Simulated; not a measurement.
A relaxation computed with an electronic-structure code, from input to last step.

```yaml
crystal:
  lattice:
    - [-5.4423087484, 5.4423087484, 5.4423087484]
    - [5.4423087484, -5.4423087484, 5.4423087484]
    - [5.4423087484, 5.4423087484, -5.4423087484]
  atoms:
    - { symbol: Zn, position: [0.5, 0.5, 0.0], spin: 0.2 }
    - { symbol: Zn, position: [0.5, 0.75, 0.75] }
    - { symbol: Zn, position: [0.5, 0.0, 0.5] }
    - { symbol: Zn, position: [0.75, 0.25, 0.0] }
    - { symbol: Zn, position: [0.5, 0.25, 0.25] }
    - { symbol: Zn, position: [0.75, 0.5, 0.75] }
    - { symbol: Zn, position: [0.75, 0.75, 0.5] }
    - { symbol: Zn, position: [0.0, 0.0, 0.0] }
    - { symbol: Zn, position: [0.75, 0.0, 0.25] }
    - { symbol: Zn, position: [0.0, 0.25, 0.75], spin: 0.2 }
    - { symbol: Zn, position: [0.0, 0.5, 0.5] }
    - { symbol: Zn, position: [0.25, 0.75, 0.0], spin: 0.2 }
    - { symbol: Zn, position: [0.0, 0.75, 0.25] }
    - { symbol: Zn, position: [0.25, 0.0, 0.75] }
    - { symbol: Zn, position: [0.25, 0.25, 0.5] }
    - { symbol: Zn, position: [0.25, 0.5, 0.25], spin: 0.2 }
    - { symbol: P, position: [0.25, 0.5, 0.0], spin: 0.2 }
    - { symbol: S, position: [0.25, 0.75, 0.75] }
    - { symbol: S, position: [0.25, 0.0, 0.5] }
    - { symbol: S, position: [0.5, 0.25, 0.0] }
    - { symbol: S, position: [0.25, 0.25, 0.25] }
    - { symbol: S, position: [0.5, 0.5, 0.75] }
    - { symbol: S, position: [0.5, 0.75, 0.5] }
    - { symbol: S, position: [0.75, 0.0, 0.0] }
    - { symbol: S, position: [0.5, 0.0, 0.25] }
    - { symbol: S, position: [0.75, 0.25, 0.75] }
    - { symbol: S, position: [0.75, 0.5, 0.5] }
    - { symbol: S, position: [0.0, 0.75, 0.0] }
    - { symbol: S, position: [0.75, 0.75, 0.25] }
    - { symbol: S, position: [0.0, 0.0, 0.75] }
    - { symbol: S, position: [0.0, 0.25, 0.5] }
    - { symbol: S, position: [0.0, 0.5, 0.25] }
  host:
    lattice:
      - [0.0, 2.7211543742, 2.7211543742]
      - [2.7211543742, 0.0, 2.7211543742]
      - [2.7211543742, 2.7211543742, 0.0]
    atoms:
      - { symbol: Zn, position: [0.0, 0.0, 0.0] }
      - { symbol: S, position: [0.25, 0.25, 0.25] }
basis:
  ecutwfc: 420
  xc_grid: 2
kpoints:
  mp_grid: { grid: [3, 3, 3], shift: [0.0, 0.0, 0.0] }
hamiltonian:
  xc: pbe
scf:
  occupations: { method: gaussian, width: 0.01 }
output:
  forces: true
  stress: false
  eigenvalues: true
  populations: true
  charged_corrections:
    defect_position: [0.25, 0.5, 0.0]
    epsilon: [[9.3732, 0.0, 0.0], [0.0, 9.3732, 0.0], [0.0, 0.0, 9.3732]]
magnetization:
  spin_polarized: true
relax:
  adjacent_minimum: "off"
  f_tol: 0.025
  max_steps: 45
```

```bash
dft run input.yaml --threads 4 --pin off --max-ram 10240MiB --backend cpu --events-out ev --progress --plain --runs-dir out
```

Computed with DFT PBE, scalar-relativistic, plane waves, PAW.

The cell holds a point defect: P on a S site (d), neutral.

Of 4 frames 3 are shown, positions in Å and forces in eV/Å; the SCF threshold varies from step to step.

```xyz
32
Lattice="-5.4423 5.4423 5.4423 5.4423 -5.4423 5.4423 5.4423 5.4423 -5.4423" Properties=species:S:1:pos:R:3:forces:R:3 pbc="T T T" step=1 free_energy_over_end_meV_per_atom=1.21
Zn    0.0000    0.0000    5.4423    0.2130   -0.2130   -0.2130
Zn    5.4423    2.7212    2.7212    0.0021    0.0021   -0.0106
Zn    0.0000    5.4423    0.0000   -0.0106   -0.0021   -0.0021
Zn   -2.7212    2.7212    5.4423   -0.0021    0.0021    0.0106
Zn    0.0000    2.7212    2.7212    0.0021   -0.0106    0.0021
Zn    2.7212    5.4423    2.7212   -0.0021    0.0106    0.0021
Zn    2.7212    2.7212    5.4423   -0.0021   -0.0106   -0.0021
Zn    0.0000    0.0000    0.0000    0.0021   -0.0021    0.0106
Zn   -2.7212    5.4423    2.7212   -0.0021   -0.0021   -0.0106
Zn    5.4423    2.7212   -2.7212    0.2130    0.2130    0.2130
Zn    5.4423    0.0000    0.0000    0.0021    0.0106   -0.0021
Zn    2.7212   -2.7212    5.4423   -0.2130    0.2130   -0.2130
Zn    5.4423   -2.7212    2.7212   -0.0106    0.0021    0.0021
Zn    2.7212    5.4423   -2.7212    0.0106   -0.0021    0.0021
Zn    2.7212    2.7212    0.0000    0.0106    0.0021   -0.0021
Zn    2.7212    0.0000    2.7212   -0.2130   -0.2130    0.2130
P     1.3606   -1.3606    4.0817    0.0000    0.0000    0.0000
S     6.8029    1.3606    1.3606   -0.0068   -0.0944    0.0944
S     1.3606    4.0817   -1.3606    0.0000    0.0000    0.0000
S    -1.3606    1.3606    4.0817   -0.0944    0.0944   -0.0068
S     1.3606    1.3606    1.3606   -0.0068    0.0944   -0.0944
S     4.0817    4.0817    1.3606   -0.0944   -0.0068    0.0944
S     4.0817    1.3606    4.0817    0.0944    0.0944    0.0068
S    -4.0817    4.0817    4.0817    0.0000    0.0000    0.0000
S    -1.3606    4.0817    1.3606    0.0944    0.0068    0.0944
S     1.3606    6.8029    1.3606    0.0068   -0.0944   -0.0944
S     1.3606    4.0817    4.0817    0.0000    0.0000    0.0000
S     4.0817   -4.0817    4.0817    0.0944   -0.0944   -0.0068
S     1.3606    1.3606    6.8029    0.0068    0.0944    0.0944
S     4.0817    4.0817   -4.0817   -0.0944    0.0068   -0.0944
S     4.0817    1.3606   -1.3606   -0.0944   -0.0944    0.0068
S     4.0817   -1.3606    1.3606    0.0944   -0.0068   -0.0944
32
Lattice="-5.4423 5.4423 5.4423 5.4423 -5.4423 5.4423 5.4423 5.4423 -5.4423" Properties=species:S:1:pos:R:3:forces:R:3 pbc="T T T" step=2 free_energy_over_end_meV_per_atom=0.31
Zn    0.0108   -0.0108    5.4315    0.1144   -0.1144   -0.1144
Zn    5.4460    2.7249    2.7149   -0.0016   -0.0016   -0.0153
Zn   -0.0062    5.4386   -0.0037   -0.0153    0.0016    0.0016
Zn   -2.7249    2.7249    5.4485    0.0016   -0.0016    0.0153
Zn    0.0037    2.7149    2.7249   -0.0016   -0.0153   -0.0016
Zn    2.7174    5.4485    2.7249    0.0016    0.0153   -0.0016
Zn    2.7174    2.7149    5.4386    0.0016   -0.0153    0.0016
Zn    0.0037   -0.0037    0.0062   -0.0016    0.0016    0.0153
Zn   -2.7249    5.4386    2.7149    0.0016    0.0016   -0.0153
Zn    5.4531    2.7320   -2.7104    0.1144    0.1144    0.1144
Zn    5.4460    0.0062   -0.0037   -0.0016    0.0153    0.0016
Zn    2.7104   -2.7104    5.4315   -0.1144    0.1144   -0.1144
Zn    5.4361   -2.7174    2.7249   -0.0153   -0.0016   -0.0016
Zn    2.7274    5.4386   -2.7174    0.0153    0.0016   -0.0016
Zn    2.7274    2.7249   -0.0037    0.0153   -0.0016    0.0016
Zn    2.7104   -0.0108    2.7320   -0.1144   -0.1144    0.1144
P     1.3606   -1.3606    4.0817    0.0000    0.0000    0.0000
S     6.8097    1.3555    1.3656   -0.0288   -0.0375    0.0375
S     1.3606    4.0817   -1.3606    0.0000    0.0000    0.0000
S    -1.3656    1.3656    4.0885   -0.0375    0.0375   -0.0288
S     1.3674    1.3656    1.3555   -0.0288    0.0375   -0.0375
S     4.0767    4.0885    1.3656   -0.0375   -0.0288    0.0375
S     4.0868    1.3656    4.0749    0.0375    0.0375    0.0288
S    -4.0817    4.0817    4.0817    0.0000    0.0000    0.0000
S    -1.3555    4.0749    1.3656    0.0375    0.0288    0.0375
S     1.3538    6.7978    1.3555    0.0288   -0.0375   -0.0375
S     1.3606    4.0817    4.0817    0.0000    0.0000    0.0000
S     4.0868   -4.0868    4.0885    0.0375   -0.0375   -0.0288
S     1.3538    1.3656    6.8079    0.0288    0.0375    0.0375
S     4.0767    4.0749   -4.0868   -0.0375    0.0288   -0.0375
S     4.0767    1.3555   -1.3674   -0.0375   -0.0375    0.0288
S     4.0868   -1.3538    1.3555    0.0375   -0.0288   -0.0375
32
Lattice="-5.4423 5.4423 5.4423 5.4423 -5.4423 5.4423 5.4423 5.4423 -5.4423" Properties=species:S:1:pos:R:3:forces:R:3 pbc="T T T" step=4 free_energy_over_end_meV_per_atom=0.00
Zn    0.0226   -0.0226    5.4197    0.0034   -0.0034   -0.0034
Zn    5.4462    2.7250    2.7124   -0.0010   -0.0010   -0.0015
Zn   -0.0087    5.4384   -0.0039   -0.0015    0.0010    0.0010
Zn   -2.7250    2.7250    5.4510    0.0010   -0.0010    0.0015
Zn    0.0039    2.7124    2.7250   -0.0010   -0.0015   -0.0010
Zn    2.7173    5.4510    2.7250    0.0010    0.0015   -0.0010
Zn    2.7173    2.7124    5.4384    0.0010   -0.0015    0.0010
Zn    0.0039   -0.0039    0.0087   -0.0010    0.0010    0.0015
Zn   -2.7250    5.4384    2.7124    0.0010    0.0010   -0.0015
Zn    5.4650    2.7438   -2.6985    0.0034    0.0034    0.0034
Zn    5.4462    0.0087   -0.0039   -0.0010    0.0015    0.0010
Zn    2.6985   -2.6985    5.4197   -0.0034    0.0034   -0.0034
Zn    5.4336   -2.7173    2.7250   -0.0015   -0.0010   -0.0010
Zn    2.7299    5.4384   -2.7173    0.0015    0.0010   -0.0010
Zn    2.7299    2.7250   -0.0039    0.0015   -0.0010    0.0010
Zn    2.6985   -0.0226    2.7438   -0.0034   -0.0034    0.0034
P     1.3606   -1.3606    4.0817    0.0000    0.0000    0.0000
S     6.8078    1.3530    1.3681    0.0030    0.0037   -0.0037
S     1.3606    4.0817   -1.3606    0.0000    0.0000    0.0000
S    -1.3681    1.3681    4.0866    0.0037   -0.0037    0.0030
S     1.3655    1.3681    1.3530    0.0030   -0.0037    0.0037
S     4.0742    4.0866    1.3681    0.0037    0.0030   -0.0037
S     4.0893    1.3681    4.0768   -0.0037   -0.0037   -0.0030
S    -4.0817    4.0817    4.0817    0.0000    0.0000    0.0000
S    -1.3530    4.0768    1.3681   -0.0037   -0.0030   -0.0037
S     1.3557    6.7953    1.3530   -0.0030    0.0037    0.0037
S     1.3606    4.0817    4.0817    0.0000    0.0000    0.0000
S     4.0893   -4.0893    4.0866   -0.0037    0.0037    0.0030
S     1.3557    1.3681    6.8105   -0.0030   -0.0037   -0.0037
S     4.0742    4.0768   -4.0893    0.0037   -0.0030    0.0037
S     4.0742    1.3530   -1.3655    0.0037    0.0037   -0.0030
S     4.0893   -1.3557    1.3530   -0.0037    0.0030    0.0037
```

The run took 2.1 min on 4 threads of Intel(R) Xeon(R) Platinum 8488C (Sapphire Rapids), with other jobs on the host, peak memory 2.6 GiB.